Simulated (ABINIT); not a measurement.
# BiTeBr (P3m1) in ABINIT: relaxation of cell and atoms with PBEsol

Aim: the relaxation of cell and atoms of BiTeBr with PBEsol.

Everything below comes from runs of ABINIT 10.8.3 (patched build). Logs are shortened: lines on timing, memory, paths and dates and some standing lists are left out, and cuts for length are marked. The log counts tension as positive stress, the text compression.

## (1) The crystal as given

Symmetry: P3m1, No. 156, trigonal system. Conventional cell: a = 4.310 Å, b = 4.310 Å, c = 6.808 Å, α = 90.00°, β = 90.00°, γ = 120.00°. Bi (site symmetry 3m) is surrounded by 3 Te at 3.03 Å and 3 Br at 3.11 Å. Te (site symmetry 3m) has 3 Bi at 3.03 Å as nearest neighbours. Br (site symmetry 3m) is surrounded by 3 Bi at 3.11 Å.

The cell is a database's computed one.

## (2) Relaxation of cell and atoms, PBEsol

The input, run.abi:

```
# Pseudopotentials
pp_dirpath "./"
pseudos "Bi.upf, Te.upf, Br.upf"

# Structure
acell 8.1440112344 8.1440112344 12.8648269044
rprim
     1.0000000000     0.0000000000     0.0000000000
    -0.5000000000     0.8660254038     0.0000000000
     0.0000000000     0.0000000000     1.0000000000
ntypat 3
znucl 83 52 35
natom 3
typat 1 2 3
xred
     0.0000000000     0.0000000000     0.0061479500
     0.3333333333     0.6666666667     0.2609319900
     0.6666666667     0.3333333333     0.7329200600
chkprim 0
chksymtnons 0
tolsym 1.0e-6

# Plane-wave basis
ecut 1088.455450 eV

# k points
kptopt 1
ngkpt 6 6 3
nshiftk 1
shiftk 0.0 0.0 0.0

# Exchange and correlation
ixc -116133

# Bands and occupations
nband 23
occopt 3
tsmear 0.05 eV

# SCF cycle
nstep 100
tolvrs 1.0e-10

# Output
iomode 3
prtwf 0
prtden 0
prteig 0
prtebands 0
enunit 2

# Relaxation
ionmov 22
ntime 60
tolmxf 0.0001
optcell 2
dilatmx 1.08
ecutsm 0.5
```

Potentials or basis: PseudoDojo NC SR PBEsol v0.4.1 standard.

Run with:

```bash
mpirun --bind-to none -np 4 abinit run.abi > log 2>&1
```

run.abo:

```text
.Version 10.8.3 of ABINIT
 Symmetries : space group P3 m 1 (#156); Bravais hP (primitive hexag.)
================================================================================
 Values of the parameters that define the memory need of the present run
     intxc =       0    ionmov =      22      iscf =       7    lmnmax =       6
     lnmax =       6     mgfft =      80  mpssoang =       3    mqgrid =    3956
     natom =       3  nloc_mem =       1    nspden =       1   nspinor =       1
    nsppol =       1      nsym =       6    n1xccc =    2501    ntypat =       3
    occopt =       3   xclevel =       2
       mpw =       11284          nfft =      233280          nkpt =          17
================================================================================
================================================================================

--------------------------------------------------------------------------------
------------- Echo of variables that govern the present computation ------------
--------------------------------------------------------------------------------
 -outvars: echo values of preprocessed input variables --------
            acell      8.1440112344E+00  8.1440112344E+00  1.2864826904E+01 Bohr
              amu      2.08980370E+02  1.27600000E+02  7.99040000E+01
          chkprim           0
      chksymtnons           0
          dilatmx      1.08000000E+00
             ecut      4.00000000E+01 Hartree
           ecutsm      5.00000000E-01 Hartree
           enunit           2
           ionmov          22
              ixc     -116133
         kptrlatt        6    0    0      0    6    0      0    0    3
          kptrlen      3.85944807E+01
            natom           3
            nband          23
            ngfft          54      54      80
             nkpt          17
            nstep         100
             nsym           6
            ntime          60
           ntypat           3
           occopt           3
          optcell           2
           prtden           0
        prtebands           0
           prteig           0
            prtwf           0
            rprim      1.0000000000E+00  0.0000000000E+00  0.0000000000E+00
                      -5.0000000000E-01  8.6602540380E-01  0.0000000000E+00
                       0.0000000000E+00  0.0000000000E+00  1.0000000000E+00
          spgroup         156
           tolmxf      1.00000000E-04
           tolsym      1.00000000E-06
           tolvrs      1.00000000E-10
           tsmear      1.83746611E-03 Hartree
            typat      1  2  3
           xangst      0.0000000000E+00  0.0000000000E+00  4.1853849340E-02
                      -7.1283356399E-17  2.4881632392E+00  1.7763658126E+00
                       2.1548125738E+00  1.2440816196E+00  4.9895535535E+00
            xcart      0.0000000000E+00  0.0000000000E+00  7.9092312567E-02
                      -1.3470602093E-16  4.7019470785E+00  3.3568448852E+00
                       4.0720056172E+00  2.3509735393E+00  9.4288897067E+00
             xred      0.0000000000E+00  0.0000000000E+00  6.1479500000E-03
                       3.3333333333E-01  6.6666666667E-01  2.6093199000E-01
                       6.6666666667E-01  3.3333333333E-01  7.3292006000E-01
            znucl       83.00000   52.00000   35.00000

================================================================================

 chkinp: Checking input parameters for consistency.

================================================================================
== DATASET  1 ==================================================================

--- !DatasetInfo
iteration_state: {dtset: 1, }
dimensions: {natom: 3, nkpt: 17, mband: 23, nsppol: 1, nspinor: 1, nspden: 1, mpw: 11284, }
cutoff_energies: {ecut:  40.0, pawecutdg:  -1.0, }
electrons: {nelect:   3.80000000E+01, charge:   0.00000000E+00, occopt:   3.00000000E+00, tsmear:   1.83746611E-03, }
meta: {optdriver: 0, ionmov: 22, optcell: 2, iscf: 7, paral_kgb: 0, }
...

 Real(R)+Recip(G) space primitive vectors, cartesian coordinates (Bohr,Bohr^-1):
 R(1)=  8.1440112  0.0000000  0.0000000  G(1)=  0.1227896  0.0708926  0.0000000
 R(2)= -4.0720056  7.0529206  0.0000000  G(2)=  0.0000000  0.1417852  0.0000000
 R(3)=  0.0000000  0.0000000 12.8648269  G(3)=  0.0000000  0.0000000  0.0777313
[... 1115 lines left out ...]

---SELF-CONSISTENT-FIELD CONVERGENCE--------------------------------------------
[... 303 lines left out ...]
  8.06562628391375E+00  0.00000000000000E+00  0.00000000000000E+00
 -4.03281314195687E+00  6.98503725942630E+00  0.00000000000000E+00
  0.00000000000000E+00  0.00000000000000E+00  1.23621665451718E+01
 Unitary Cell Volume (ucvol) [Bohr^3]=  6.96468393744615E+02
 Angles (23,13,12)= [degrees]
  9.00000000000000E+01  9.00000000000000E+01  1.19999999999554E+02
 Lengths [Bohr]
  8.06562628391375E+00  8.06562628402244E+00  1.23621665451718E+01
 Stress tensor in cartesian coordinates (strten) [Ha/bohr^3]
  1.04658483230519E-06  0.00000000000000E+00  0.00000000000000E+00
  0.00000000000000E+00  1.04658457697818E-06  0.00000000000000E+00
  0.00000000000000E+00  0.00000000000000E+00  2.34871329773782E-06
 Total energy (etotal) [Ha]= -2.02374758304024E+02

 Difference of energy with previous step (new-old):
           Absolute (Ha)= 9.17231E-08
           Relative     = 4.53234E-10

--- Iteration: (14/60) Internal Cycle: (1/1)
--------------------------------------------------------------------------------

---SELF-CONSISTENT-FIELD CONVERGENCE--------------------------------------------
[... 419 lines left out ...]
 Difference of energy with previous step (new-old):
           Absolute (Ha)=-2.80744E-07
           Relative     =-1.38725E-09

 At Broyd/MD step  17, gradients are converged :
  max grad (force/stress) = 6.6246E-05 < tolmxf= 1.0000E-04 ha/bohr (free atoms)

================================================================================

 ----iterations are completed or convergence reached----

 Mean square residual over all n,k,spin=   11.515E-15; max=  40.088E-13
 reduced coordinates (array xred) for    3 atoms
       0.000000000000      0.000000000000      0.005775348079
       0.333333333333      0.666666666667      0.271667257187
       0.666666666667      0.333333333333      0.722557394734
 rms dE/dt=  1.8375E-04; max dE/dt=  2.8255E-04; dE/dt below (all hartree)
    1      -0.000000000000      0.000000000000     -0.000445670646
    2       0.000000000000      0.000000000000      0.000159385441
    3       0.000000000000      0.000000000000      0.000282552476

 cartesian coordinates (angstrom) at end:
    1      0.00000000000000     0.00000000000000     0.03780603156690
    2      0.00000000000000     2.46418545909641     1.77836223206868
    3      2.13404720717536     1.23209272954820     4.72993615278716

 cartesian forces (hartree/bohr) at end:
    1      0.00000000000000    -0.00000000000000     0.00003592676030
    2     -0.00000000000000     0.00000000000000    -0.00001298506148
    3     -0.00000000000000     0.00000000000000    -0.00002294169882
 frms,max,avg= 1.4853602E-05 3.5926760E-05   0.000E+00  0.000E+00  1.006E-07 h/b

 cartesian forces (eV/Angstrom) at end:
    1      0.00000000000000    -0.00000000000000     0.00184742829347
    2     -0.00000000000000     0.00000000000000    -0.00066771870790
    3     -0.00000000000000     0.00000000000000    -0.00117970958557
 frms,max,avg= 7.6380293E-04 1.8474283E-03   0.000E+00  0.000E+00  5.172E-06 e/A
 length scales=  8.065529522640  8.065529522748 12.370344538634 bohr
              =  4.268094414351  4.268094414408  6.546104416423 angstroms
 Fermi (or HOMO) energy (hartree) =   0.12913   Average Vxc (hartree)=  -0.34223
 Eigenvalues (hartree) for nkpt=  17  k points:
 kpt#   1, nband= 23, wtk=  0.00926, kpt=  0.0000  0.0000  0.0000 (reduced coord)
  -1.21533   -1.21533   -1.21479   -1.21479   -1.21454   -0.72128   -0.72128   -0.72081
  -0.72063   -0.72063   -0.42951   -0.33470   -0.20446    0.03152    0.03591    0.03591
   0.07609    0.08369    0.08369    0.16684    0.19562    0.19562    0.34081
      occupation numbers for kpt#   1
   2.00000    2.00000    2.00000    2.00000    2.00000    2.00000    2.00000    2.00000
   2.00000    2.00000    2.00000    2.00000    2.00000    2.00000    2.00000    2.00000
   2.00000    2.00000    2.00000    0.00000    0.00000    0.00000    0.00000
 prteigrs : prtvol=0 or 1, do not print more k-points.

 Fermi (or HOMO) energy (eV) =   3.51382   Average Vxc (eV)=  -9.31260
 Eigenvalues (   eV  ) for nkpt=  17  k points:
 kpt#   1, nband= 23, wtk=  0.00926, kpt=  0.0000  0.0000  0.0000 (reduced coord)
 -33.07079  -33.07079  -33.05604  -33.05604  -33.04939  -19.62694  -19.62694  -19.61436
 -19.60928  -19.60928  -11.68764   -9.10753   -5.56352    0.85761    0.97704    0.97704
   2.07050    2.27728    2.27728    4.53985    5.32313    5.32313    9.27392
 prteigrs : prtvol=0 or 1, do not print more k-points.

--- !EnergyTerms
iteration_state     : {dtset: 1, itime: 17, icycle: 1, }
comment             : Components of total free energy in Hartree
kinetic             :  1.00383393625955E+02
hartree             :  5.57490279816280E+01
xc                  : -5.09735285609297E+01
Ewald energy        : -1.10784792469706E+02
psp_core            :  4.94426869868708E+00
local_psp           : -1.59054575606625E+02
non_local_psp       : -4.26385616696330E+01
internal            : -2.02374768000624E+02
'-kT*entropy'       : -2.41810242986743E-09
total_energy        : -2.02374768003042E+02
total_energy_eV     : -5.50689797857156E+03
band_energy         : -2.09341575695611E+01
...

 rms coord change=  4.9752E-03   atom, delta coord (reduced):
     1        0.000000000000      0.000000000000     -0.000372601921
     2        0.000000000000      0.000000000000      0.010735267187
     3        0.000000000000      0.000000000000     -0.010362665266

 Cartesian components of stress tensor (hartree/bohr^3)
  sigma(1 1)=  6.48120261E-08  sigma(3 2)=  0.00000000E+00
  sigma(2 2)=  6.48117711E-08  sigma(3 1)=  0.00000000E+00
  sigma(3 3)=  6.62457552E-07  sigma(2 1)=  0.00000000E+00

-Cartesian components of stress tensor (GPa)         [Pressure= -7.7679E-03 GPa]
- sigma(1 1)=  1.90683564E-03  sigma(3 2)=  0.00000000E+00
- sigma(2 2)=  1.90682814E-03  sigma(3 1)=  0.00000000E+00
- sigma(3 3)=  1.94901741E-02  sigma(2 1)=  0.00000000E+00

== END DATASET(S) ==============================================================
================================================================================

 -outvars: echo values of variables after computation  --------
            acell      8.0655295226E+00  8.0655295227E+00  1.2370344539E+01 Bohr
           etotal     -2.0237476800E+02
            fcart      1.7805123003E-28 -3.0839377676E-28  3.5926760297E-05
                      -8.9025615015E-29  1.5419688838E-28 -1.2985061477E-05
                      -8.9025615015E-29  1.5419688838E-28 -2.2941698820E-05
            rprim      1.0000000000E+00  0.0000000000E+00  0.0000000000E+00
                      -4.9999999999E-01  8.6602540379E-01  0.0000000000E+00
                       0.0000000000E+00  0.0000000000E+00  1.0000000000E+00
           strten      6.4812026072E-08  6.4811771104E-08  6.6245755248E-07
                       0.0000000000E+00  0.0000000000E+00  0.0000000000E+00
           xangst      1.4386799068E-26  3.3545283535E-27  3.7806031567E-02
                       8.1542205106E-17  2.4641854591E+00  1.7783622321E+00
                       2.1340472072E+00  1.2320927295E+00  4.7299361528E+00
             xred      3.8245491620E-27  9.0754217682E-28  5.7753480791E-03
                       3.3333333333E-01  6.6666666667E-01  2.7166725719E-01
                       6.6666666667E-01  3.3333333333E-01  7.2255739473E-01
 Calculation completed.
```

It took 19 min on 4 MPI ranks of Arm Neoverse V1, shared host; peak memory 0.6 GiB.

Results:

| Property | Result |
| --- | --- |
| Free energy | -5506.8980 eV |
| Relaxed volume | 34.42 Å³/atom |
| Relaxed cell | a = 4.268 Å, b = 4.268 Å, c = 6.546 Å, α = 90.00°, β = 90.00°, γ = 120.00° |
| Space group after relaxing (to 0.05 Å) | P3m1 (No. 156) |
| Energy gained by relaxing | 5.2 meV/atom |
| Ionic steps | 17 |
| Pressure after relaxing | 0.0 GPa |
| Band gap on the k mesh | 1.43 eV, indirect (least direct gap 1.47 eV) |
| Valence electrons inside the program's atomic spheres | Bi 10.71; Te 11.94; Br 4.18 |

The path:
| step | energy change (eV) | largest force (eV/Å) | pressure (GPa) | volume (Å³) |
| --- | --- | --- | --- | --- |
| 1 | 0.0000 | 0.1038 | -0.99 | 109.50 |
| 2 | -0.0021 | 0.0848 | -0.86 | 109.17 |
| 3 | -0.0083 | 0.1987 | -0.04 | 106.07 |
| 4 | -0.0104 | 0.1420 | 0.25 | 105.48 |
| 5 | -0.0113 | 0.0567 | 0.03 | 105.80 |
| 6 | -0.0118 | 0.0309 | -0.04 | 105.62 |
| 7 | -0.0126 | 0.0257 | -0.07 | 104.87 |
| 8 | -0.0131 | 0.0223 | -0.05 | 104.41 |
| 9 | -0.0146 | 0.0365 | 0.06 | 102.98 |
| 10 | 0.0102 | 0.4256 | -0.82 | 104.04 |
| 11 | -0.0151 | 0.0305 | 0.10 | 102.81 |
| 12 | -0.0153 | 0.0310 | 0.10 | 102.92 |
| 13 | -0.0153 | 0.0704 | -0.04 | 103.21 |
| 14 | -0.0154 | 0.0254 | 0.09 | 103.03 |
| 15 | -0.0155 | 0.0210 | 0.08 | 103.09 |
| 16 | -0.0155 | 0.0068 | 0.00 | 103.29 |
| 17 | -0.0156 | 0.0018 | -0.01 | 103.27 |

Final structure:
```
CELL_PARAMETERS angstrom
4.26809 0.00000 0.00000
-2.13405 3.69628 0.00000
0.00000 0.00000 6.54610
ATOMIC_POSITIONS crystal
Bi 0.00000 0.00000 0.00578
Te 0.33333 0.66667 0.27167
Br 0.66667 0.33333 0.72256
```

Caveat: spin-orbit coupling is left out, which as a rule narrows the gap of such compounds by several tenths of an eV; an odd mesh through Γ misses points on the zone boundary, where band edges often lie; this functional lacks dispersion, which binds the layers, so the pressure and a relaxed spacing across them are unreliable.
